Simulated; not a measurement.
InGaP₂: bowing of the gap in an alloy

InGaP₂, R3m, a = 4.014 Å, c = 19.765 Å. The structure is a Materials Project entry; whether it is the stable form wasn't checked. The program: r2SCAN, PAW, 500 eV, Γ-centred 6×6×4 mesh on 16 atoms, Gaussian smearing 0.02 eV; no spin polarisation. Al replaces In on a share x of its sites in ordered cells of 16 atoms, relaxed within their symmetry; both ends keep this structure. The gap is read at the mesh points alone.

```
    x gap (eV)
0.000     1.085
0.250     1.384
0.500         ?
0.750     1.769
1.000     1.887
```

Problem. Fit E(x) = (1 − x)E(0) + xE(1) − b x(1 − x) to the other rows and predict the missing gap.

Solution. With w = x(1 − x) and the drop under the straight line: x = 0.250, w = 0.1875, drop -0.099 eV; x = 0.750, w = 0.1875, drop -0.083 eV. Σ w·drop / Σ w² gives b = -0.4827 eV. At x = 0.500 the line stands at 1.486 eV and the form gives 1.607 eV. The run gave 1.597 eV, so the fit is 0.010 eV too high, within twice the rms miss on the fitted rows (0.008 eV). These are small ordered cells, whose bowing can differ much from a random alloy's.

Semilocal functionals give gaps under the measured ones; changes of the gap mostly carry over better.

Cost: 5 runs of about 70 core-minutes in all, on Oxide Virtual Turin-like Processor (Zen 5) (shared hosts).

The gap widens at every step from In to Al, but each step adds less than the one before, so the curve lies above the straight line and b is negative. Common-cation or common-anion III-V alloys usually bow the other way. The rise itself is expected: the zone-centre conduction edge has strong cation s character, the Al s level lies above that of In, and the shorter Al–P bonds push this antibonding state up further.

The unusual sign probably reflects a change in the nature of the conduction edge. AlP and GaP are both indirect, with X-like minima that respond much less to the cation s level, so a steep direct branch would give way to a flatter indirect one. The negative b would then be an effective parameter spanning two branches, not the intrinsic bowing of either. The close prediction at the midpoint supports the parabola as an interpolation within this ordered series, but it doesn't identify the band edges or locate a crossover.
